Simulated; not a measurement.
# Ni: frozen-core PAW against all-electron methods

```yaml
crystal:
  lattice:
    - [0.00000, 1.76795, 1.76795]
    - [1.76795, 0.00000, 1.76795]
    - [1.76795, 1.76795, 0.00000]
  atoms:
    - { symbol: Ni, position: [0.00000, 0.00000, 0.00000] }
```

The geometry is COD entry 2100640, unchecked; take it as a test cell.

Methods: DFT, r2SCAN, PAW with the program's default frozen-core files, scalar-relativistic; DFT, r2SCAN, all-electron LAPW, scalar-relativistic.

For PAW: a Γ-centred 18×18×18 k mesh, Fermi–Dirac smearing of 0.05 eV, cutoff 500 eV, spin-polarised from start moments Ni 1.5 μB; the PAW files were made with PBE, and the program remakes their frozen cores for this functional. LAPW targets a basis error of 0.25 meV/atom. The runs share mesh, smearing and spin set-up. Plane-wave (PAW) pressures include the program's estimate of the Pulay term.

Stress and pressure are positive in compression.

Levels count from the Fermi level.

```tsv
quantity	PAW	LAPW
pressure (GPa)	-9.43	-9.38
moment of the cell (μB)	0.771	0.776
highest filled spin-up level at K (eV)	-1.336	-1.369
lowest empty spin-up level at K (eV)	5.591	5.569
highest filled spin-up level at X (eV)	-1.016	-1.015
lowest empty spin-up level at X (eV)	2.358	2.344
highest filled spin-up level at Γ (eV)	-1.715	-1.714
lowest empty spin-up level at Γ (eV)	24.128	24.117
```

PAW's pressure differs from the LAPW value by -0.04 GPa.

Run times: of two timed runs behind this, the shorter took 6.8 s of wall time and the longer 28 s, on one thread (processor not recorded). The program was a development build.
